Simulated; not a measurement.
FeSb₂

The computed numbers are results of r²SCAN, scalar-relativistic (collinear spin) in a plane-wave PAW code at 500 eV, 6×6×8 k-mesh, Gaussian smearing of 0.05 eV. The datasets are the program's generated set soft_2.

```
Fe Sb
1.0
     5.68128    0.00000    0.00000
     0.00000    6.49848    0.00000
     0.00000    0.00000    3.38578
Fe Sb
2 4
Cartesian
  0.0000 0.0000 0.0000
  2.8406 3.2492 1.6929
  1.1334 2.3189 0.0000
  4.5478 4.1796 0.0000
  3.9741 0.9303 1.6929
  1.7072 5.5682 1.6929
```

The chain of runs began from a cell as deposited in COD, expanded in volume. The relaxation kept the space group but changed the cell's proportions, one axis by 5 % at equal volume, so the results may not describe the measured structure. The database's entry of this formula in the relaxed cell's space group, Pnnm, has axes of 3.194 × 5.823 × 6.523 Å and 20.22 Å³/atom (2000), the relaxed one 3.386 × 5.681 × 6.498 Å and 20.83.

Magnetic state: ferromagnetic, site spin moments Fe 1.51; Sb -0.06 μB.

The run above is the reference. The same cell was run again with other input settings; several of them aren't fit for production, so the rows show the settings' effect and aren't properties of the material.

```tsv
keys changed	outcome	ΔE (meV/atom)	P (GPa)	gap on the mesh (eV)	cell moment (μB)	largest force component (eV/Å)	SCF iterations	rough core-seconds	new warnings
none (reference)	converged	0.0	0.0	metal	2.40	0.008	–	–	–
scf.mixing.preconditioner: "local_kerker"	converged	0.0	0.0	metal	2.40	0.008	19	400	–
```

ΔE is the energy with the smearing extrapolated to zero. It is left out where the change alters the Hamiltonian or the spin treatment. The varied runs start from atomic densities (corrected by the program's trained start where that serves), with the default search for lower states unless a row changes it, while the reference went on from a saved state, so a magnet may end in another state whatever the setting.

(1) What happens with these changes: basis.ecutwfc: 500 → "22.0 Ry"?

(2) What happens with these changes: hamiltonian.xc: "r2scan" → "revpbe"?

Answers:

(1) outcome converged, ΔE (meV/atom) 198.2, P (GPa) 1.0, gap on the mesh (eV) metal, cell moment (μB) 2.41, largest force component (eV/Å) 0.042, SCF iterations 19, rough core-seconds 210, new warnings cutoff below recommended.

(2) outcome converged, P (GPa) 1.9, gap on the mesh (eV) metal, cell moment (μB) 2.10, largest force component (eV/Å) 0.157, SCF iterations 14, rough core-seconds 170.

2 further runs (cut off, refused for memory, with changed atoms or starts, or in doubt) are left out.

Of the reference: Scalar-relativistic only: spin–orbit splittings of the heavy atoms' levels are missing. The run wasn't fully tested for a lower electronic state. Site moments are of spin, integrated over atomic spheres. The moments were started parallel, and the real magnetic order may be another.
